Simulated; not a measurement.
# KMnF3 (Pm-3m): reference runs

Reference runs on KMnF3: the cell as given and a disturbed copy.

Everything below comes from runs of the program. Logs are shortened: lines on timing, memory, paths and dates and some standing lists are left out, and cuts for length are marked.

## (1) The structure

Symmetry: Pm-3m, No. 221, cubic system. The conventional cell has a = 4.189 Å, b = 4.189 Å, c = 4.189 Å, α = 90.00°, β = 90.00°, γ = 90.00°. Around Mn (site symmetry m-3m) lie 6 F at 2.09 Å. K (site symmetry m-3m) is surrounded by 12 F at 2.96 Å. F (site symmetry 4/mmm) is surrounded by 2 Mn at 2.09 Å.

## (2) Single point, PBE, collinear spin, ferromagnetic start

The input, input.yaml:

```yaml
crystal:
  lattice:
    - [4.1893, 0.0, 0.0]
    - [0.0, 4.1893, 0.0]
    - [0.0, 0.0, 4.1893]
  atoms:
    - { symbol: Mn, position: [0.0, 0.0, 0.0], spin: 4.0 }
    - { symbol: K, position: [0.5, 0.5, 0.5] }
    - { symbol: F, position: [0.0, 0.0, 0.5] }
    - { symbol: F, position: [0.0, 0.5, 0.0] }
    - { symbol: F, position: [0.5, 0.0, 0.0] }
kpoints:
  mp_grid: { grid: [6, 6, 6] }
scf:
  occupations: { method: fermi_dirac, width: 0.05 }
hamiltonian:
  xc: pbe
  pseudopotentials: { kind: all_electron, lapw: { basis_error: 0.001 } }
magnetization:
  spin_polarized: true
output:
  forces: true
  stress: true
  eigenvalues: true
  populations: true
```

Potentials or basis: all-electron LAPW, scalar-relativistic.

Run with:

```console
$ dft run input.yaml --threads 4 --pin off --max-ram 14336MiB --backend cpu --events-out ev --progress --plain --runs-dir out
```

Standard output:

```text
Warning: RAYON_NUM_THREADS=4 ignored (pool sized by the plan → 4); use --threads N
Mn: projections on atomic orbitals take those of the free atom 1s2 2s2 2p6 3s2 3p6 3d5 4s2, of charge +0.00 (hamiltonian.pseudopotentials.projection_atoms)
K: projections on atomic orbitals take those of the free atom 1s2 2s2 2p6 3s2 3p6 4s1, of charge +0.00 (hamiltonian.pseudopotentials.projection_atoms)
F: projections on atomic orbitals take those of the free atom 1s2 2s2 2p5, of charge +0.00 (hamiltonian.pseudopotentials.projection_atoms)
LAPW: plane waves up to 9.954 Å⁻¹, error target 1.0e-3 eV per atom; small_component_spin mean_spin; F in spheres of 0.967 Å, 7 of its electrons in bands, Dirac shells []; K in spheres of 1.128 Å, 17 of its electrons in bands, Dirac shells []; Mn in spheres of 1.128 Å, 15 of its electrons in bands, Dirac shells [] (how accurate: hamiltonian.pseudopotentials.lapw.basis_error, Limitations)
Engine: dft, x86_64-unknown-linux-gnu
Pseudopotentials: kind: all_electron
Pseudopotential: Mn, LAPW, valence charge 15, lapw/all_electron/scalar/gaussian/Mn, Koelling and Harmon's equation, gaussian nucleus
Pseudopotential: K, LAPW, valence charge 17, lapw/all_electron/scalar/gaussian/K, Koelling and Harmon's equation, gaussian nucleus
Pseudopotential: F, LAPW, valence charge 7, lapw/all_electron/scalar/gaussian/F, Koelling and Harmon's equation, gaussian nucleus
Functional definition: PBE
  parameter kappa = 0.804
  parameter beta = 0.06672455060314922
  exchange = pbe_x(kappa = kappa, mu = beta*pi^2/3)
  correlation = pbe_c(beta = beta)
Crystal: 5 atoms, lattice volume = 73.523 Å³
Basis set: ecut = 377.5014001354708 eV, 1237 PW (Γ), exchange–correlation at level 2
Bands: 35, of which v1, the nominal top of the filled ones, is band 27 counted from 1 (26 counted from 0)
Symmetry: 48 space group operations
Space group: Pm-3m (ITA 221), of the structure as read, at distance tolerance 4.2e-5 Å
Magnetic group: BNS 221.92 (UNI 1594), of the structure as read, at distance tolerance 4.2e-5 Å
k-points: 20 of 216
Non-local potential: Mn, projectors of the file, none
Non-local potential: K, projectors of the file, none
Non-local potential: F, projectors of the file, none
Initial density: superposition of atomic densities (chi_scale 0.1, normalization cell, long waves kept (reshape's long-wave potential 0.01 eV rms))
Starting moments: Σ|m| = 4 μB on 1 of 5 sites
Initial wavefunctions: plane waves of lowest kinetic energy (no species holds an atomic orbital)
Functional: x = pbe(κ = 0.804, μ = 0.2195149727645171), c = pbe(β = 0.06672455060314922)
iter 1 solved again at ethr=5.10e-3 eV; its pass at ethr=1.00e-1 eV (dr2=2.70e0 eV) is discarded
SCF iter   1: F=—  HF=-56075.496982 eV  |F-HF|=—  |Δ(HF+E_count)|=         —  Δρ=3.69e-2 (↑3.43e-2 ↓3.69e-2)  dr2=2.70e0  dr2_m=3.27e-1  M=5.000 μB ∫|m|=5.000 μB  β_m=0.30  ethr=5.10e-3  ⟨swp⟩=2.0  Hψ=9149  notcnv=0
Mixer restart at iter 1: flushing history
preconditioner: auto → Resta (q_TF=auto, 2.583 Å⁻¹)  ε∞=3.5  [insulator: Δε(μ)=1.774 eV  Ē_g=16.280 eV  σ=0.050 eV  W_gap=1.00  n_scr=18 (ndim 8)  ℏωp=25.6 eV  f_vac=0.019  D(μ)=0.00/eV (n_scr^D=0)  ε∞_Penn≈3.5]
spin=Collinear: Resta preconditioning applied to the charge; magnetization (m = ρ↑ − ρ↓) channel mixes plain (no charge-response kernel on spin).
SCF iter   2: F=—  HF=-56073.721774 eV  |F-HF|=—  |Δ(HF+E_count)|=    1.78e0  Δρ=2.06e-2 (↑2.06e-2 ↓2.06e-2)  dr2=8.07e-1  dr2_m=1.48e-1  M=5.000 μB ∫|m|=5.000 μB  β_m=0.44  ethr=5.10e-3  ⟨swp⟩=2.5  Hψ=4242  notcnv=0
SCF iter   3: F=—  HF=-56073.546628 eV  |F-HF|=—  |Δ(HF+E_count)|=   1.75e-1  Δρ=8.81e-3 (↑8.75e-3 ↓8.81e-3)  dr2=2.18e-1  dr2_m=1.87e-2  M=5.000 μB ∫|m|=5.002 μB  β_m=0.52  ethr=1.52e-3  ⟨swp⟩=3.0  Hψ=4284  notcnv=0  defer=3
SCF iter   4: F=—  HF=-56073.528511 eV  |F-HF|=—  |Δ(HF+E_count)|=         —  Δρ=2.28e-3 (↑2.28e-3 ↓1.88e-3)  dr2=2.31e-2  dr2_m=1.66e-4  M=5.000 μB ∫|m|=5.005 μB  β_m=0.56  ethr=4.10e-4  ⟨swp⟩=3.0  Hψ=4362  notcnv=0  defer=1
the basis was enlarged: its passes take 753.8 KiB over the memory plan, 4 of 4 planned eigensolver slots
SCF iter   5: F=—  HF=-56073.532490 eV  |F-HF|=—  |Δ(HF+E_count)|=   3.98e-3  Δρ=1.04e-3 (↑1.04e-3 ↓1.01e-3)  dr2=5.70e-3  dr2_m=9.07e-5  M=5.000 μB ∫|m|=5.006 μB  β_m=0.73  ethr=4.37e-5  ⟨swp⟩=2.0  Hψ=4237  notcnv=0  defer=2
iter 6 solved again at ethr=2.77e-7 eV; its pass at ethr=1.08e-5 eV (dr2=1.47e-4 eV) is discarded
SCF iter   6: F=—  HF=-56073.533678 eV  |F-HF|=—  |Δ(HF+E_count)|=   1.19e-3  Δρ=1.52e-4 (↑1.52e-4 ↓1.50e-4)  dr2=1.46e-4  dr2_m=1.00e-6  M=5.000 μB ∫|m|=5.007 μB  β_m=0.87  ethr=2.77e-7  ⟨swp⟩=2.0  Hψ=6980  notcnv=0
SCF iter   7: F=—  HF=-56073.533707 eV  |F-HF|=—  |Δ(HF+E_count)|=   2.95e-5  Δρ=5.56e-5 (↑5.56e-5 ↓4.84e-5)  dr2=1.65e-5  dr2_m=6.04e-8  M=5.000 μB ∫|m|=5.006 μB  β_m=0.93  ethr=2.76e-7  ⟨swp⟩=3.0  Hψ=3996  notcnv=0
SCF iter   8: F=—  HF=-56073.533711 eV  |F-HF|=—  |Δ(HF+E_count)|=   3.55e-6  Δρ=1.27e-5 (↑1.27e-5 ↓1.14e-5)  dr2=4.88e-7  dr2_m=8.77e-10  M=5.000 μB ∫|m|=5.006 μB  β_m=0.82  ethr=3.12e-8  ⟨swp⟩=3.0  Hψ=4098  notcnv=0
SCF iter   9: F=—  HF=-56073.533710 eV  |F-HF|=—  |Δ(HF+E_count)|=   2.98e-7  Δρ=3.36e-6 (↑3.35e-6 ↓3.36e-6)  dr2=2.93e-8  dr2_m=4.48e-10  M=5.000 μB ∫|m|=5.006 μB  β_m=0.88  ethr=9.21e-10  ⟨swp⟩=3.0  Hψ=4090  notcnv=0
SCF iter  10: F=-56073.533710 eV  HF=-56073.533710 eV  |F-HF|=2.30e-8  |Δ(HF+E_count)|=   7.05e-8  Δρ=1.45e-6 (↑1.31e-6 ↓1.45e-6)  dr2=4.85e-9  dr2_m=1.61e-11  M=5.000 μB ∫|m|=5.006 μB  ethr=5.53e-11  ⟨swp⟩=3.0  Hψ=4587  notcnv=0
SCF 1 converged in 10 iterations: F = -56073.533710 eV  dr2 = 4.85e-9
SCF converged after 10 iterations
Magnetization: 5.0000 μB (29.0000 up, 24.0000 down)
Absolute magnetization: 5.0064 μB (∫|ρ↑−ρ↓|)
Spin contamination: 0.0034 ħ² per cell (⟨S²⟩ above its minimum at these occupations)
Per-site moments (μB) at R_I (Å): [(4.4723751164314205, 1.1280090495520285), (0.0006100820752443781, 1.1280090495520285), (0.07969863225120744, 0.9666409192352545), (0.07969863225120744, 0.9666409192352545), (0.07969863225120744, 0.9666409192352545)]
Free energy (F): -56073.533710 eV
Harris-Foulkes:  -56073.533710 eV  (|F-HF|=2.30e-8)
Internal energy: -56073.533710 eV  (E = F + TS)
E sigma→0 (E₀):  -56073.533710 eV
Entropy (-TS):   -0.000000 eV (-0.000 meV/atom)
Fermi energy:    8.437652 eV
--- Per-component energies (eV) ---
  E_band       = -2796.545219
  E_kinetic    = 56584.295650
  E_xc         = -3189.134272
  E_electrostatic = -109468.695089  (all electrons and nuclei)
  E_smearing   = -0.000000  (= −TS)
  E_closure    = 0.000000  (closes the sum)
  E_atoms      = -56044.874284  (free atoms, spherical and without spin; not in F)
  Σ components = -56073.533710   (vs F -56073.533710, Δ=0.00e0)
  Basis errors (estimates in eV, not in F): energy 5.3e-4 per atom: plane waves 4.9e-4 (2.7e-4 summed), levels above the bands 1.0e-61, relativity 2.2e-7, radial functions 4.5e-5, core shells 9.2e-7; eigenvalues (radial functions only) 1.3e-5; not estimated: angular momenta, meshes, grids; target (lapw.basis_error) 1.0e-3; muffin-tin radii F 0.967 Å, K 1.128 Å, Mn 1.128 Å
--- Forces (eV/Å), atoms counted from 1 ---
  atom   1  Mn     0.00000000     0.00000000    -0.00000000
  atom   2  K      0.00000000     0.00000000     0.00000000
  atom   3  F     -0.00000000    -0.00000000     0.00000000
  atom   4  F     -0.00000000     0.00000000     0.00000000
  atom   5  F      0.00000000     0.00000000    -0.00000000
  max |Σ_I F_I| component: 3.32e-30 eV/Å
--- Stress (GPa, compression-positive) ---
        3.086281       0.000000      -0.000000
        0.000000       3.086281       0.000000
       -0.000000       0.000000       3.086281
  P = ⅓ Tr σ = 3.0863 GPa (30.863 kbar)
--- Band table (eV; the first three rows and the last of 40) ---
  k-point 0 ↑: bands = ["-340.9448", "-267.6442", "-267.6442", "-267.6442", "-73.7731", "-42.5577", "-42.5577", "-42.5577", "-23.0170", "-16.9697", "-16.5487", "-16.5487", "-6.4905", "-6.4905", "-6.4905", "0.7334", "0.7334", "0.7334", "2.3110", "2.3110", "2.3110", "2.4751", "2.4751", "2.4751", "5.0003", "5.0003", "5.0003", "5.6553", "5.6553", "8.9861", "12.8484", "12.8484", "15.1070", "15.1070", "15.1070"]
  k-point 1 ↑: bands = ["-340.9448", "-267.6442", "-267.6442", "-267.6442", "-73.7731", "-42.5583", "-42.5577", "-42.5577", "-23.0140", "-16.9432", "-16.5594", "-16.5475", "-6.4940", "-6.4838", "-6.4838", "0.5506", "0.7605", "0.7605", "2.1805", "2.1964", "2.1964", "2.2670", "2.4221", "2.4221", "5.0047", "5.1596", "5.1596", "5.6568", "5.9919", "9.4448", "13.0356", "13.0401", "15.0692", "15.0692", "15.1353"]
  k-point 2 ↑: bands = ["-340.9448", "-267.6442", "-267.6442", "-267.6442", "-73.7731", "-42.5596", "-42.5576", "-42.5576", "-23.0080", "-16.8865", "-16.5841", "-16.5452", "-6.5008", "-6.4704", "-6.4704", "0.1782", "0.8287", "0.8287", "1.7769", "1.9333", "1.9333", "2.1814", "2.3701", "2.3701", "5.0134", "5.4464", "5.4464", "5.6595", "6.4694", "10.6336", "13.0340", "13.4457", "14.9957", "14.9957", "15.1947"]
  k-point 19 ↓: bands = ["-340.9447", "-267.6440", "-267.6440", "-267.6440", "-68.7238", "-37.6120", "-37.6120", "-37.6120", "-22.9889", "-16.4454", "-16.4454", "-16.4454", "-6.5999", "-6.5999", "-6.5999", "-0.2879", "1.1722", "1.1722", "1.3443", "1.3443", "1.3443", "2.9357", "2.9357", "2.9357", "10.1556", "10.1556", "10.1556", "11.7201", "11.7201", "13.0452", "13.0452", "13.0452", "15.6895", "16.2627", "16.2627"]
--- Löwdin populations: 5 sites ---
  site symbol       q [e]    m [muB]
     0     Mn     23.6175     4.7287
     1      K     18.1855     0.0016
     2      F      9.6789     0.0830
     3      F      9.6789     0.0830
     4      F      9.6789     0.0830
  spilling = 0.002257 (of n_electrons = 71.000000)
```

It took 5.4 s on 4 threads of AMD EPYC 9R45 (Zen 5), shared host; peak memory 0.7 GiB.

What came out:

```yaml
Free_energy: -56073.5337 eV
Pressure: 3.1 GPa
Band_gap_on_the_k_mesh: 1.24 eV, indirect (least direct gap 2.04 eV)
Net_moment: 5.00 μB per cell
Absolute_moment: 5.01 μB per cell
Site_moments: Mn +4.47; K +0.00; F +0.08 μB
Loewdin_charges: Mn +1.38; K +0.81; F -0.68 e
```

Levels at points of the mesh, in eV from the valence-band top:
Spin up:
| k point | band 26 | band 27 | band 28 | band 29 | band 30 | band 31 | band 32 | band 33 |
| --- | --- | --- | --- | --- | --- | --- | --- | --- |
| (0.00, 0.00, 0.00) | -2.75 | -2.75 | -2.09 | -2.09 | 1.24 | 5.10 | 5.10 | 7.36 |
| (0.00, 0.00, -0.50) | -2.17 | -2.17 | -2.09 | -1.10 | 4.25 | 4.36 | 5.91 | 7.21 |
| (0.00, -0.50, -0.50) | -2.17 | -1.87 | -1.68 | 0.00 | 5.16 | 6.18 | 6.46 | 6.46 |
| (-0.50, -0.50, -0.50) | -1.86 | -1.86 | 0.00 | 0.00 | 5.00 | 5.00 | 5.00 | 7.90 |
Spin down:
```tsv
k point	band 20	band 21	band 22	band 23	band 24	band 25	band 26	band 27	band 28	band 29
(0.00, 0.00, 0.00)	-5.32	-5.32	-5.14	-5.14	-5.14	1.53	1.53	1.53	1.80	2.33
(0.00, 0.00, -0.50)	-5.63	-5.63	-5.49	-5.27	-5.27	1.59	2.04	2.04	2.37	2.83
(0.00, -0.50, -0.50)	-5.74	-5.74	-5.57	-5.57	-4.83	2.04	2.04	2.38	2.56	3.97
(-0.50, -0.50, -0.50)	-6.40	-6.40	-4.81	-4.81	-4.81	2.41	2.41	2.41	3.97	3.97
```

Caveat: a cell with one magnetic atom can't hold antiferromagnetic order, which such compounds often take. PBE gaps usually lie below the measured ones, often by a third to a half.

## (3) Single point, PBE, collinear spin, ferromagnetic start (atoms moved at random, drawn with an rms of 0.05 Å)

The input, input.yaml:

```yaml
crystal:
  lattice:
    - [4.1893, 0.0, 0.0]
    - [0.0, 4.1893, 0.0]
    - [0.0, 0.0, 4.1893]
  atoms:
    - { symbol: Mn, position: [0.002304, -0.00407, 0.007027], spin: 4.0 }
    - { symbol: K, position: [0.501187, 0.497985, 0.506394] }
    - { symbol: F, position: [-0.003688, 0.000103, 0.504775] }
    - { symbol: F, position: [-0.009598, 0.50142, 0.000298] }
    - { symbol: F, position: [0.493452, -0.007107, -0.001019] }
kpoints:
  mp_grid: { grid: [6, 6, 6] }
scf:
  occupations: { method: fermi_dirac, width: 0.05 }
hamiltonian:
  xc: pbe
  pseudopotentials: { kind: all_electron, lapw: { basis_error: 0.001 } }
magnetization:
  spin_polarized: true
output:
  forces: true
  stress: true
  eigenvalues: true
  populations: true
```

Potentials or basis: all-electron LAPW, scalar-relativistic.

Run with:

```console
$ dft run input.yaml --threads 4 --pin off --max-ram 14336MiB --backend cpu --events-out ev --progress --plain --runs-dir out
```

Run time: 41 s. Hardware: 4 threads of AMD EPYC 9R45 (Zen 5), shared host; peak memory 1.4 GiB.

It converged, with:

```yaml
Free_energy: -56073.5260 eV
Pressure: 3.2 GPa
Largest_force: 0.284 eV/Å
Band_gap_on_the_k_mesh: 1.24 eV, indirect (least direct gap 2.04 eV)
Net_moment: 5.00 μB per cell
Absolute_moment: 5.01 μB per cell
Site_moments: Mn +4.45; K +0.00; F +0.08 μB
Loewdin_charges: Mn +1.38; K +0.81; F -0.68 e
```

Forces on the atoms (eV/Å):
```
Mn  -0.234  0.148 -0.061
K   -0.002 -0.005  0.002
F   -0.008  0.018 -0.001
F    0.010 -0.201  0.029
F    0.234  0.040  0.032
```

Stress tensor (GPa, compression positive):
```
 3.24  0.00 -0.01
 0.00  3.12  0.01
-0.01  0.01  3.10
```

Levels at points of the mesh, in eV from the valence-band top:
Spin up:
```
              k point  band 25  band 26  band 27  band 28  band 29  band 30  band 31  band 32  band 33  band 34
   (0.00, 0.00, 0.00)    -2.74    -2.74    -2.73    -2.09    -2.08     1.24     5.10     5.10     7.36     7.36
  (0.00, 0.00, -0.50)    -2.72    -2.17    -2.16    -2.07    -1.09     4.23     4.37     5.91     7.21     7.21
  (0.00, -0.50, 0.00)    -2.72    -2.17    -2.17    -2.08    -1.10     4.23     4.36     5.92     7.21     7.22
 (0.00, -0.50, -0.50)    -2.16    -2.16    -1.87    -1.68     0.00     5.15     6.18     6.46     6.47     7.59
  (-0.50, 0.00, 0.00)    -2.72    -2.17    -2.16    -2.08    -1.09     4.24     4.36     5.92     7.21     7.22
 (-0.50, 0.00, -0.50)    -2.16    -2.16    -1.87    -1.68     0.00     5.15     6.18     6.46     6.46     7.58
 (-0.50, -0.50, 0.00)    -2.16    -2.16    -1.87    -1.68     0.00     5.16     6.17     6.45     6.47     7.59
(-0.50, -0.50, -0.50)    -1.86    -1.86    -1.86    -0.01     0.00     5.00     5.00     5.01     7.89     8.12
```
Spin down:
```tsv
k point	band 21	band 22	band 23	band 24	band 25	band 26	band 27	band 28
(0.00, 0.00, 0.00)	-5.32	-5.14	-5.14	-5.14	1.53	1.54	1.54	1.80
(0.00, 0.00, -0.50)	-5.63	-5.49	-5.27	-5.27	1.60	2.04	2.05	2.38
(0.00, -0.50, 0.00)	-5.63	-5.49	-5.27	-5.27	1.60	2.04	2.04	2.37
(0.00, -0.50, -0.50)	-5.73	-5.57	-5.57	-4.83	2.04	2.04	2.38	2.56
(-0.50, 0.00, 0.00)	-5.63	-5.48	-5.27	-5.26	1.60	2.04	2.05	2.37
(-0.50, 0.00, -0.50)	-5.74	-5.57	-5.56	-4.83	2.04	2.04	2.38	2.57
(-0.50, -0.50, 0.00)	-5.74	-5.57	-5.57	-4.83	2.04	2.04	2.38	2.56
(-0.50, -0.50, -0.50)	-6.40	-4.81	-4.81	-4.81	2.40	2.41	2.41	3.96
```

Caveat: a cell with one magnetic atom can't hold antiferromagnetic order, which such compounds often take. A k mesh can miss the band edges.
